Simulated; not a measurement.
**Property card for TlInTe2**

These are results of DFT PBE+D3(BJ), scalar-relativistic, plane waves, PAW, not measurements.

Plane waves to 420 eV, a k mesh through Γ of 8×8×8 on the computed 8-atom cell and Gaussian smearing (0.02 eV); no spin polarisation.

The structure is relaxed at this level of theory with its symmetry kept. Whether it is the stable form of this composition wasn't checked.

```yaml
crystal:
  lattice:
    - [-4.22381, 4.22381, 3.59416]
    - [4.22381, -4.22381, 3.59416]
    - [4.22381, 4.22381, -3.59416]
  atoms:
    - { symbol: Tl, position: [0.25000, 0.25000, 0.00000] }
    - { symbol: Tl, position: [0.75000, 0.75000, 0.00000] }
    - { symbol: In, position: [0.75000, 0.25000, 0.50000] }
    - { symbol: In, position: [0.25000, 0.75000, 0.50000] }
    - { symbol: Te, position: [0.68443, 0.18443, 0.86885] }
    - { symbol: Te, position: [0.18443, 0.31557, 0.50000] }
    - { symbol: Te, position: [0.31557, 0.81557, 0.13115] }
    - { symbol: Te, position: [0.81557, 0.68443, 0.50000] }
```

```json
{"Space group": "I4/mcm (No. 140)", "Volume per atom": "32.06 Å³", "Kohn–Sham band gap": "0.23 eV, indirect from M to (0.133, 0.130, 0.367)", "Löwdin character of the top 1 eV of the valence band": "Te 5p 82 %, Tl 6s 10 %", "Löwdin character of the lowest 1 eV of the conduction band": "Te 5p 35 %, In 5s 30 %, Tl 6p 20 %", "Electron masses at the edge by Cartesian direction of the standard setting (m_e; degenerate bands sorted by energy; no spin-orbit coupling)": "x: 0.19; y: 0.19; z: 0.12", "Hole masses at the edge by Cartesian direction of the standard setting (m_e; degenerate bands sorted by energy; no spin-orbit coupling)": "x: 0.24; y: 0.24; z: 1.3", "Bader charges (e)": "Tl (2 in the cell) 0.43, In (2 in the cell) 0.72, Te (4 in the cell) -0.58"}
```

Spin-orbit coupling is left out, which matters for the bands of heavy elements.

Cost: 11 runs of about 35 core-minutes in all, on Arm Neoverse V2 (shared hosts).